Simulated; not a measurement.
Hf3Ge under changes of volume

One of the cells (20.337 Å³/atom); the others are scaled copies at fixed shape and fractional positions:

```
Hf Ge
1.0
    -2.09397    2.09397    4.63807
     2.09397   -2.09397    4.63807
     2.09397    2.09397   -4.63807
Hf Ge
3 1
Direct
  0.50000 0.50000 0.00000
  0.25000 0.75000 0.50000
  0.75000 0.25000 0.50000
  0.00000 0.00000 0.00000
```

The cell comes from a database or a generator and needn't be the stable form of this composition.

| Item | Value |
| --- | --- |
| Program | unnamed code |
| Functional | r2SCAN |
| Potentials or basis | built-in PAW |
| Cutoff | 500 eV (not typed: the program's choice for these potentials) |
| k mesh | 9 × 9 × 9 |
| Occupations | fermi-dirac, width 0.05 eV |
| Spin | no spin polarisation |

| volume (Å³/atom) | energy over the lowest point (meV/atom) | pressure (GPa) |
| --- | --- | --- |
| 19.116 | 17.01 | 6.2 |
| 19.523 | 5.02 | 3.3 |
| 19.930 | 0.00 | 0.7 |
| 20.337 | 1.38 | -1.7 |
| 20.743 | 8.60 | -3.9 |
| 21.150 | 21.14 | -5.9 |
| 21.557 | ? | ? |

What does the run at 21.557 Å³/atom give?

Energy over the lowest point 38.48 meV/atom; pressure -7.7 GPa.

Worked out: A Birch-Murnaghan fit of order 3 (a polynomial in V^(-2/3)) to the other rows has its minimum at 20.04 Å³/atom with B0 = V·E''(V) = 121 GPa and B' = 3.4 at fixed shape and positions, which overstates the stiffness. It gives 38.59 meV/atom at 21.557 Å³/atom, against the run's 38.48, and -dE/dV = -7.8 GPa, against -7.7.

Energies are extrapolated to zero smearing.

Caveats: the PAW data sets come from PBE, with cores solved anew for the run's functional, which leaves a small shift of forces and pressure.

Cost: 7 timed runs behind this (r2SCAN single point; inputs of 4 atoms) took 48 to 70 s of wall time each (median 51 s), on 2 threads of Arm Neoverse N1. Launch command: `dft run input.yaml --threads 2 --pin off --max-ram 5632MiB --backend cpu --events-out ev --progress --plain --runs-dir out`. The hosts were shared with other jobs. The program was a development build.
